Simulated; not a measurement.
Notes on LiGaSe₂

```xyz
16
Lattice="6.9320 0.0000 0.0000 0.0000 8.3576 0.0000 0.0000 0.0000 6.6307" Properties=species:S:1:pos:R:3 pbc="T T T"
Li    2.8421    7.3380    0.7824
Li    4.0899    1.0196    4.0978
Li    0.6239    3.1592    4.0978
Li    6.3081    5.1984    0.7824
Se    6.2832    5.3054    3.3578
Se    0.6488    3.0522    0.0424
Se    4.1149    1.1266    0.0424
Se    2.8172    7.2310    3.3578
Se    0.4582    7.3664    6.5690
Se    6.4738    0.9912    3.2537
Se    3.0078    3.1876    3.2537
Se    3.9242    5.1700    6.5690
Ga    0.5060    7.3054    4.1303
Ga    6.4260    1.0522    0.8149
Ga    2.9600    3.1266    0.8149
Ga    3.9721    5.2310    4.1303
```

The numbers come from plane-wave PAW DFT: PBE, no spin polarisation, 420 eV, 4×3×4 Γ-centred k points, fermi-dirac occupations (width 0.1 eV). Nothing was relaxed.

**Stress.** The pressure is 0.4 GPa (compression positive), so with the atoms held at these fractions the cell is close to zero pressure.
**Formation energy.** -0.92 eV an atom against the elements' usual phases (free molecules for gases, crystals otherwise, with no correction for O₂ or N₂), so it is bound against them; other compounds may still compete. Relaxing would lower it.
**Band edges.** Within 0.7 eV of the edges, the states project mainly on Se p (96 %) below the gap and on Se p (39 %) and Ga s (33 %) above it.
**Electronic structure.** The gap on the k mesh is 2.12 eV; the mesh may miss the band edges, so the true gap of this level can be smaller.
**Charges.** Bader charges in e: Li +0.87, Ga +1.01, Se -0.94. In the mean Ga gives up most and Se takes most.

Origin: a database entry at a rescaled volume. Caveats: an odd or shifted mesh can miss the band edges, so this level's true gap may be smaller.

The run behind this (16 atoms in its input) needed 4.7 min on one thread (processor not recorded). The program was a development build.
